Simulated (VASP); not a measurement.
Runs of VASP 6.6.1 on CoW7Se16 (a cell with a defect). The cell holds a defect, 24 atoms: a = 6.580 Å, b = 6.580 Å, c = 12.970 Å, α = 90.00°, β = 90.00°, γ = 120.00°. 

```csv
task,level,U,fixed moment (μB),cell,k mesh,grid for exact exchange (PRECFOCK),screening parameter,mesh quality,pressure (GPa),moment (μB),largest force (eV/Å)
single point,PBEsol+U,Co d U = 4 eV,-,as given,3 × 3 × 1,-,-,coarse,-0.3,1.84,(b)
relaxation of the atoms,PBEsol+U,Co d U = 4 eV,5,"atoms relaxed from: atoms moved at random, drawn with an rms of 0.05 Å",3 × 3 × 1,-,-,coarse,0.2,5.00,0.02
single point,PBEsol+U,Co d U = 6 eV,5,as given,3 × 3 × 1,-,-,coarse,(a),5.00,0.15
single point,PBEsol+U,Co d U = 4 eV,3,as given,3 × 3 × 1,-,-,coarse,-0.5,3.00,(c)
single point,PBEsol,-,5,as given,3 × 3 × 1,-,-,coarse,-0.3,5.00,0.30
single point,PBEsol+U,Co d U = 4 eV,5,as given,4 × 4 × 2,-,-,not flagged,0.2,5.00,0.12
single point,HSE06,-,5,as given,2 × 2 × 1,Fast,0.2 1/A,coarse,0.3,5.00,0.43
```

Alike in all rows: potentials or basis VASP PAW PBE potentials, release 64 (Co, W_sv, Se); spin collinear, ferromagnetic start; cutoff (eV) 350; smearing gaussian 0.03 eV.

**Question.** Estimate the missing entries.

**Answer.** (a) 0.6; (b) 0.58; (c) 0.48.

Caveats: some runs use coarse meshes; the PAW data sets were made with another functional, which shifts forces and pressure a little; the total moment is fixed, so each spin has its own Fermi level (some runs).

Wall time of the runs with 24 atoms in the input: PBEsol single point, 2.8 min; PBEsol+U single point (4 runs), 3 to 10 min each; PBEsol+U relaxation, 16 min; HSE06 single point, 81 min. They ran on 4 MPI ranks of Intel Xeon 6975P-C (Granite Rapids). Launch command: `mpirun -np 4 vasp_std > vasp.out`. This isn't a like-for-like benchmark. The hosts were shared with other jobs, which can slow a run.
